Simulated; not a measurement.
**What moves the field gradients of HfB12?**

Cell of run 1: a computed structure from the Materials Project (it need not be an observed phase).

Space group Fm-3m (No. 225); a = 7.3702 Å.

| site | Wyckoff | site symmetry | x | y | z |
| --- | --- | --- | --- | --- | --- |
| Hf | 4a | m-3m | 0.0000 | 0.0000 | 0.0000 |
| B | 48i | m.m2 | 0.6698 | 0.5000 | 0.6698 |

One atom of each set is listed; the run and its k-mesh use a cell of 13 atoms with edges of 5.21, 5.21, 5.21 Å.

Relaxed positions (PBE, cell held):

Hf (0.0000, 0.0000, 0.0000)
B (0.6697, 0.5000, 0.6697)

All runs are DFT with the program (plane waves and PAW, scalar-relativistic unless spin–orbit coupling is named, Γ-centred meshes, Fermi–Dirac smearing where given) in this cell.

Run 1: PBE, atoms as given; 420 eV, 8×8×8 k-points, smearing 0.05 eV.
Run 2: PBE, atoms relaxed; 420 eV, 8×8×8 k-points, smearing 0.05 eV.
Run 3: r2SCAN, at the relaxed atoms; 500 eV, 8×8×8 k-points, smearing 0.05 eV.

```json
{"run": "1", "B V_zz (η)": "1.14 (0.90)"}
{"run": "2", "B V_zz (η)": "?"}
{"run": "3", "B V_zz (η)": "1.14 (0.91)"}
```

V_zz in 10²¹ V/m²; 1 of the 2 sets of like atoms are followed.

Task: Estimate the row of run 2.

Result: B: 1.13 (0.90). It lies nearest to run 1, from whose tensors on these sites it differs by 0.00 at most (largest principal value of the difference). Taken one at a time, the functional (r2SCAN with its higher cutoff) moves the tensors on these sites by up to 0.01 (largest principal value of the change, on B), the positions of the atoms (as given or relaxed) by 0.00.

In runs 1, 2, 3 there is no gap above 0.1 eV, so the gradients can move by 10 % or more with the k-mesh.

Timing: 3 timed runs behind this (inputs of 13 atoms) needed 11 to 24 s of wall time each, on one thread of Arm Neoverse V1. Launch command: `dft run input.yaml --threads 1 --pin off --max-ram 2560MiB --backend cpu --events-out ev --progress --plain --runs-dir out`. The hosts were shared, so the times are rough. The program was a development build.
